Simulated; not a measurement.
**TiAg: tuning preconditioner**

TiAg:

```
CELL_PARAMETERS angstrom
2.90381 0.00000 0.00000
0.00000 2.90381 0.00000
0.00000 0.00000 8.13270
ATOMIC_POSITIONS crystal
Ag 0.50000 0.00000 0.62675
Ag 0.00000 0.50000 0.37325
Ti 0.50000 0.00000 0.11651
Ti 0.00000 0.50000 0.88349
```

The cell comes from a database or a generator and needn't be the stable form of this composition.

| Item | Value |
| --- | --- |
| Program | unnamed code |
| Task | tuning run |
| Functional | r2SCAN |
| Potentials or basis | built-in PAW |
| Cutoff | 500 eV |
| Density cutoff | 2000 eV |
| k mesh | 8 × 8 × 3 |
| Occupations | methfessel-paxton, width 0.05 eV |
| Spin | spin-orbit coupling, no magnetisation |

These are the settings of the first run; the series varies preconditioner, with any setting tied to it.

Hardware: 8 threads of Arm Neoverse N1.

| preconditioner | energy less the last converged row (meV/atom) | SCF cycles | wall time (s) | peak memory (GiB) |
| --- | --- | --- | --- | --- |
| auto | 0.00 | 13 | 19 | 1.4 |
| none | 0.00 | 16 | 29 | 1.4 |
| kerker | 0.00 | 14 | 19 | 1.4 |
| kerker_dos | 0.00 | 14 | 19 | 1.4 |
| resta | 0.00 | 16 | 29 | 1.4 |
| local_kerker | 0.00 | 12 | 20 | 1.4 |
| ldos | 0.00 | 13 | 18 | 1.4 |

Fastest here: ldos (18 s), level within noise with auto, kerker, kerker_dos, local_kerker; slowest of those that converged: none (29 s). These are single runs, one after another on one machine, so differences under about a fifth mean little.
